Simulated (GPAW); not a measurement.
Crystal: TaAl3.

```
CELL_PARAMETERS angstrom
-1.92060 1.92060 4.27010
1.92060 -1.92060 4.27010
1.92060 1.92060 -4.27010
ATOMIC_POSITIONS crystal
Ta 0.50000 0.50000 0.00000
Al 0.25000 0.75000 0.50000
Al 0.75000 0.25000 0.50000
Al 0.00000 0.00000 0.00000
```

Base run:

| Item | Value |
| --- | --- |
| Program | GPAW 26.7.0 |
| Functional | PBEsol |
| Potentials or basis | PAW data sets generated in the run's folder for this functional |
| Cutoff | 600 eV |
| Basis | pw |
| k mesh | 7 × 7 × 7 |
| Occupations | fermi-dirac, width 0.05 eV |
| Spin | no spin polarisation |

Its results: pressure -1.1 GPa.

Question: The run is repeated on the same cell with these changes: functional from PBEsol to LDA; potentials or basis from PAW data sets generated in the run's folder for this functional to the program's PAW data sets (release 1.2.1) made for this functional. What comes out?

Answer: Pressure -4.5 GPa.

Not every run made on this cell is shown here.

Wall time of the runs with 4 atoms in the input: LDA band structure, 2.4 min; PBEsol band structure, 2.5 min. They ran on one thread of Arm Neoverse V1. Each time covers all that its run computed. The hosts were shared with other jobs, which can slow a run.
